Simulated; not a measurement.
**Structures of CsI: which is lowest?**

Plane-wave DFT with scalar-relativistic PAW potentials, cutoff 420 eV, Γ-centred meshes chosen by cell and gap, Gaussian smearing with energies taken to zero width. Every cell was relaxed (cell and atoms) in a run of its own, within the symmetry of its start. Functional: PBEsol.

Relaxed structures (starts from databases or built by putting these elements on another compound's sites):
A. Pm-3m, 2 atoms in the computed cell, a = 4.503 Å; sites (symmetry × multiplicity) Cs m-3m × 1, I m-3m × 1; start: database
B. Fm-3m, 2 atoms in the computed cell, a = 7.638 Å; sites (symmetry × multiplicity) Cs m-3m × 4, I m-3m × 4; start: database

**Question.** Rank them by energy. Could pressure change the order?

**Answer.**
```csv
structure,group,E − E(lowest) (meV/atom),V (Å³/atom),gap on mesh (eV)
A,Pm-3m,0.0,45.66,3.85
B,Fm-3m,4.4,55.69,3.91
```

A is lowest, 4 meV/atom under B. The lowest is also the densest of these, so pressure wouldn't bring one of the others in at first order. Other structures may lie lower than all of these, and vibrations aren't counted.

Spin-orbit coupling is left out, which matters for the bands of heavy elements.

Time and hardware: of two timed runs behind this (PBEsol cell relaxation; inputs of 2 atoms), the shorter took 10 s of wall time and the longer 11 s, on 1 to 2 threads of Intel Xeon Platinum 8259CL (Skylake/Cascade Lake). The hosts were shared, so the times are rough. The program was a development build.
